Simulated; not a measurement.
**A run on Rb3LuP2O8**

```yaml
crystal:
  lattice:
    - [5.6142063633, 0.0, 0.0]
    - [-2.8071031816, 4.8620453327, 0.0]
    - [0.0, 0.0, 8.05688216]
  atoms:
    - { symbol: Rb, position: [0.0, 0.0, 0.5], spin: 2.0 }
    - { symbol: Rb, position: [0.3333333333, 0.6666666667, 0.25545867] }
    - { symbol: Rb, position: [0.6666666667, 0.3333333333, 0.74454133] }
    - { symbol: Lu, position: [0.0, 0.0, 0.0] }
    - { symbol: P, position: [0.3333333333, 0.6666666667, 0.77989004] }
    - { symbol: P, position: [0.6666666667, 0.3333333333, 0.22010996] }
    - { symbol: O, position: [0.63270297, 0.816351485, 0.84541442] }
    - { symbol: O, position: [0.183648515, 0.36729703, 0.84541442] }
    - { symbol: O, position: [0.183648515, 0.816351485, 0.84541442] }
    - { symbol: O, position: [0.36729703, 0.183648515, 0.15458558] }
    - { symbol: O, position: [0.816351485, 0.63270297, 0.15458558] }
    - { symbol: O, position: [0.816351485, 0.183648515, 0.15458558] }
    - { symbol: O, position: [0.3333333333, 0.6666666667, 0.59205224] }
    - { symbol: O, position: [0.6666666667, 0.3333333333, 0.40794776] }
kpoints:
  mp_grid: { grid: [5, 5, 3] }
scf:
  occupations: { method: fermi_dirac, width: 0.02 }
  max_iter: 50
hamiltonian:
  xc: pbe
  pseudopotentials: { kind: paw }
output:
  forces: true
  stress: true
  populations: true
  efg:
    quadrupole_moments_barn: { Rb: 0.1335, Lu: 3.49, O: -0.02558 }
    contact_densities: true
```

```sh
dft run input.yaml --threads 1 --pin off --max-ram 2560MiB --backend cpu --events-out ev --progress --plain --runs-dir out
```

**Question.** What happens when this input is run?

**Answer.** The input was rejected before any iteration. The input holds a moment without spin polarisation. The program says:

```
Error: inconsistent input (magnetization.spin_polarized): false but per-atom `spin:`, `per_species`, `initial_magnetization`, `magnetic_field`, or `spin_locking` is set
```

Against a sound input the change was `crystal.atoms[0].spin`: not typed → 2.0; `scf.max_iter`: not typed → 50.

With the sound settings the run converges and gives V_zz (10²¹ V/m²) Rb1 0.23 (η 0.00), Rb2 -0.20 (η 0.00), Lu 7.51 (η 0.00), P -2.27 (η 0.00), O7 8.70 (η 0.02), O13 7.21 (η 0.00); a site carries the number of its first atom in the input. At this cell the PBE pressure is 5 GPa, so with PBE the cell would grow if it were relaxed. The entry's cell may itself be off. The largest force is 0.8 eV/Å, so the atoms aren't at the calculated equilibrium and relaxing them would move these values. Without spin–orbit coupling the gradients at and beside Lu can be off by some per cent, at some sites by more.
